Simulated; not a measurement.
The following input was run with an electronic-structure code.

```yaml
crystal:
  lattice:
    - [3.3056061984, 0.0, 0.0]
    - [-1.6528030992, 2.8627389427, 0.0]
    - [0.0, 0.0, 10.825164]
  atoms:
    - { symbol: In, position: [0.0, 0.0, 0.998534] }
    - { symbol: Ga, position: [0.66666667, 0.33333333, 0.259491] }
    - { symbol: Ga, position: [0.66666667, 0.33333333, 0.738009] }
    - { symbol: Ga, position: [0.0, 0.0, 0.498224] }
    - { symbol: "N", position: [0.66666667, 0.33333333, 0.079963] }
    - { symbol: "N", position: [0.66666667, 0.33333333, 0.555965] }
    - { symbol: "N", position: [0.0, 0.0, 0.316436] }
    - { symbol: "N", position: [0.0, 0.0, 0.795179] }
basis:
  ecutwfc: 420
kpoints:
  mp_grid: { grid: [12, 12, 4] }
hamiltonian:
  xc: pbesol
scf:
  occupations: { method: gaussian, width: 0.02 }
output:
  forces: true
  stress: true
  eigenvalues: true
  populations: true
```

Run as
```bash
dft run input.yaml --threads 2 --pin off --max-ram 5120MiB --backend cpu --events-out ev --progress --plain --runs-dir out
```

Method: DFT PBEsol, scalar-relativistic, plane waves, PAW.

Abridged output:

```
Pseudopotentials: kind: paw
Pseudopotential: In, paw, valence charge 13, recommended cutoff 420 eV (normal)
Pseudopotential: Ga, paw, valence charge 13, recommended cutoff 420 eV (normal)
Pseudopotential: N, paw, valence charge 5, recommended cutoff 420 eV (normal)
Functional definition: PBEsol
Crystal: 8 atoms, lattice volume = 102.439 Å³
Basis set: ecut = 420 eV, 2041 PW (Γ), exchange–correlation on 48×48×150 points (8 copies of the dense FFT grid, shifted against one another)
Bands: 44, of which v1, the nominal top of the filled ones, is band 36 counted from 1 (35 counted from 0)
Symmetry: 6 space group operations
Space group: P3m1 (ITA 156), of the structure as read, at distance tolerance 4.7e-5 Å
k-points: 69 of 576 (time reversal used)
Initial density: superposition of atomic densities (neutral atoms: chi_scale 0, normalization atom), corrected by the library's trained network
Initial wavefunctions: pseudopotential atomic-orbital guess
Functional: x = pbesol(κ = 0.804, μ = 0.12345679), c = pbesol(β = 0.046)
SCF iter   1: F=—  HF=-18271.941551 eV  |F-HF|=—  |Δ(HF+E_count)|=         —  Δρ=1.32e-2  dr2=1.85e-1  ethr=1.77e-3  ⟨swp⟩=6.6  Hψ=11421  notcnv=0  defer=2
SCF iter   2: F=—  HF=-18271.891605 eV  |F-HF|=—  |Δ(HF+E_count)|=   4.99e-2  Δρ=2.10e-3  dr2=3.94e-3  ethr=2.57e-4  ⟨swp⟩=2.0  Hψ=4492  notcnv=0  defer=246
SCF iter   3: F=—  HF=-18271.890977 eV  |F-HF|=—  |Δ(HF+E_count)|=   6.27e-4  Δρ=9.83e-4  dr2=1.00e-3  ethr=5.48e-6  ⟨swp⟩=2.6  Hψ=5153  notcnv=0  defer=246
SCF iter   4: F=—  HF=-18271.890939 eV  |F-HF|=—  |Δ(HF+E_count)|=   3.84e-5  Δρ=4.10e-4  dr2=1.87e-4  ethr=1.39e-6  ⟨swp⟩=3.0  Hψ=5547  notcnv=0  defer=246
SCF iter   5: F=—  HF=-18271.890916 eV  |F-HF|=—  |Δ(HF+E_count)|=   2.25e-5  Δρ=1.41e-4  dr2=1.94e-5  ethr=2.60e-7  ⟨swp⟩=2.0  Hψ=5167  notcnv=0  defer=246
SCF iter   6: F=—  HF=-18271.890929 eV  |F-HF|=—  |Δ(HF+E_count)|=   1.30e-5  Δρ=4.87e-5  dr2=2.23e-6  ethr=2.70e-8  ⟨swp⟩=2.0  Hψ=5139  notcnv=0  defer=246
SCF iter   7: F=—  HF=-18271.890930 eV  |F-HF|=—  |Δ(HF+E_count)|=   1.19e-6  Δρ=2.36e-5  dr2=5.63e-7  ethr=3.10e-9  ⟨swp⟩=2.0  Hψ=5237  notcnv=0  defer=246
SCF iter   8: F=-18271.890930 eV  HF=-18271.890930 eV  |F-HF|=2.46e-8  |Δ(HF+E_count)|=   7.81e-8  Δρ=5.33e-6  dr2=2.43e-8  ethr=1.39e-10  ⟨swp⟩=8.8  Hψ=15076  notcnv=0
SCF 1 converged in 8 iterations: F = -18271.890930 eV  dr2 = 2.43e-8
SCF converged after 8 iterations
Free energy (F): -18271.890930 eV
Harris-Foulkes:  -18271.890930 eV  (|F-HF|=2.46e-8)
Internal energy: -18271.890930 eV  (E = F + TS)
E sigma→0 (E₀):  -18271.890930 eV
Fermi energy:    9.614448 eV
--- Per-component energies (eV) ---
  E_band       = -56.501385
  E_kinetic    = 1107.189533
  E_local      = -7331.474364  (includes V_loc(G=0)·N_el)
  E_nonlocal   = 1842.638701
  E_hartree    = 3268.891159
  E_xc         = -652.399406
  E_vxc        = -572.911503  (∫ρ·V_xc dr)
  E_paw        = -10438.123395  (= ΣΔE_a)
  E_vpaw       = -1639.726881  (= ΣTr[D̂ρ^β])
  E_aug_tail   = 0.000117  (compensation charges beyond the density's cutoff)
  E_ewald      = -6071.550506
  E_core_change = 2.937231  (= ΣΔE_core)
  E_smearing   =  0.000000  (= −TS)
--- Forces (eV/Å), atoms counted from 1 ---
  atom   1  In     0.00000000     0.00000000     0.05879243
  atom   2  Ga     0.00000000     0.00000000    -0.04918039
  atom   3  Ga     0.00000000     0.00000000    -0.02989936
  atom   4  Ga     0.00000000     0.00000000     0.03799298
  atom   5  N      0.00000000     0.00000000    -0.09886665
  atom   6  N      0.00000000     0.00000000    -0.00702338
  atom   7  N      0.00000000     0.00000000     0.03898992
  atom   8  N      0.00000000     0.00000000     0.04922518
--- Stress (GPa, compression-positive) ---
       -5.685634       0.000000       0.000000
        0.000000      -5.685634       0.000000
        0.000000       0.000000      -5.480567
  P = ⅓ Tr σ = -5.6173 GPa (-56.173 kbar)
--- Band table (eV; the first three rows and the last of 69) ---
  k-point 0: bands = ["-6.3097", "-5.9381", "-5.8246", "-5.6815", "-4.5331", "-4.5331", "-4.4447", "-4.4447", "-4.4291", "-4.3295", "-4.3295", "-4.3132", "-4.3132", "-4.2008", "-4.2008", "-4.1676", "-4.1676", "-4.0578", "-4.0578", "-3.9994", "-3.8786", "-3.6965", "-3.6965", "-2.6373", "2.4236", "5.1676", "5.3900", "7.9415", "7.9415", "8.3681", "8.3681", "8.6600", "8.6600", "8.9363", "9.3423", "9.3423", "9.8861", "12.2753", "12.5023", "12.6801", "15.9376", "17.3943", "17.7497", "18.1595"]
  k-point 1: bands = ["-6.2892", "-5.9828", "-5.8093", "-5.6780", "-4.5331", "-4.5331", "-4.4447", "-4.4447", "-4.4150", "-4.3300", "-4.3300", "-4.3125", "-4.3125", "-4.2005", "-4.2005", "-4.1834", "-4.1683", "-4.1683", "-4.0576", "-4.0576", "-3.6965", "-3.6965", "-3.5848", "-2.7845", "2.6762", "4.2495", "6.3387", "7.9574", "7.9574", "8.3161", "8.3161", "8.3345", "8.7057", "8.7057", "9.3328", "9.3328", "10.4176", "11.9657", "12.4647", "12.8086", "16.0115", "17.5520", "17.7569", "18.1545"]
  k-point 2: bands = ["-6.2635", "-6.0266", "-5.7998", "-5.6747", "-4.5332", "-4.5332", "-4.4447", "-4.4447", "-4.3889", "-4.3304", "-4.3304", "-4.3118", "-4.3118", "-4.2814", "-4.2002", "-4.2002", "-4.1690", "-4.1690", "-4.0574", "-4.0574", "-3.6965", "-3.6965", "-3.2605", "-3.0595", "3.3040", "3.3796", "7.2929", "7.4511", "7.9766", "7.9766", "8.2691", "8.2691", "8.7440", "8.7440", "9.3229", "9.3229", "10.9728", "11.5220", "12.4583", "12.8693", "16.0854", "17.6256", "18.0511", "18.1495"]
  k-point 68: bands = ["-5.8418", "-5.6662", "-5.6433", "-5.5634", "-4.4783", "-4.3969", "-4.3933", "-4.3657", "-4.3342", "-4.2756", "-4.2756", "-4.2543", "-4.1929", "-4.1801", "-4.1508", "-4.1222", "-3.9535", "-3.8911", "-3.8120", "-3.7688", "-2.5428", "-2.4280", "-2.3695", "-1.4573", "3.2605", "3.3639", "3.4965", "4.2818", "4.2902", "4.6673", "6.0530", "6.4171", "6.7827", "7.0599", "7.0877", "7.1667", "14.1205", "14.8625", "14.8962", "15.0693", "15.6697", "15.8420", "16.4911", "16.8629"]
--- Löwdin populations: 8 sites ---
  site symbol q [e]
     0     In     12.1232
     1     Ga     12.2613
     2     Ga     12.2930
     3     Ga     12.2701
     4      N      5.8064
     5      N      5.6932
     6      N      5.6924
     7      N      5.7089
  spilling = 0.002105 (of n_electrons = 72.000000)
```

Self-consistency was reached.

Time: 22 s on 2 threads of Arm Neoverse V1 (shared host), peak memory 0.51 GiB.